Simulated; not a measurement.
The system is EuAl2Ge2.

```
CELL_PARAMETERS angstrom
4.21400 0.00000 0.00000
-2.10700 3.64943 0.00000
0.00000 0.00000 7.32000
ATOMIC_POSITIONS crystal
Eu 0.00000 0.00000 0.00000
Ge 0.66667 0.33333 0.73160
Ge 0.33333 0.66667 0.26840
Al 0.66667 0.33333 0.36170
Al 0.33333 0.66667 0.63830
```

* Program: an electronic-structure code
* Task: relaxation of cell and atoms
* Functional: BLYP
* Potentials or basis: built-in PAW
* Cutoff: 420 eV (not typed: the program's choice for these potentials)
* k mesh: 7 × 7 × 4
* Occupations: fermi-dirac, width 0.05 eV
* Spin: collinear spin, ferromagnetic start
* Starting moments: [7.0, 0.0, 0.0, 0.0, 0.0] μB

At the start: volume 22.51 Å³/atom.

How do energy, volume and symmetry change on relaxing?

It ends after 5 steps and the volume is 23.69 Å³/atom (+5.2 %); space group P-3m1 (No. 164, to 0.05 Å); moment 6.88 μB per cell.

Step by step:
| step | energy change (eV) | largest force (eV/Å) | volume (Å³) |
| --- | --- | --- | --- |
| 1 | 0.0000 | 0.3051 | 112.57 |
| 2 | -0.0786 | 0.1477 | 118.28 |
| 3 | -0.0880 | 0.0459 | 118.51 |
| 4 | -0.0886 | 0.0080 | 118.45 |
| 5 | -0.0910 | 0.0078 | 118.45 |

Final structure:
```
Eu Ge Al
1.0
     4.32455    0.00000    0.00000
    -2.16228    3.74517    0.00000
     0.00000    0.00000    7.31337
Eu Ge Al
1 2 2
Direct
  0.00000 0.00000 0.00000
  0.66667 0.33333 0.73228
  0.33333 0.66667 0.26772
  0.66667 0.33333 0.36864
  0.33333 0.66667 0.63136
```

Caveat: the plane-wave basis is chosen anew once the cell has moved, so the energies of steps on either side of that aren't comparable; without U or exact exchange the f levels are misplaced, which can close gaps and shift moments and volumes; the PAW data sets come from PBE, with cores solved anew for the run's functional, which leaves a small shift of forces and pressure.

Run time: the BLYP cell relaxation behind this (5 atoms in its input) took 13 s of wall time on 2 threads of AMD EPYC 9R45 (Zen 5), with a peak memory of 0.6 GiB. Command: `dft run input.yaml --threads 2 --pin off --max-ram 5632MiB --backend cpu --events-out ev --progress --plain --runs-dir out`. The host was shared with other jobs. The program was a development build.
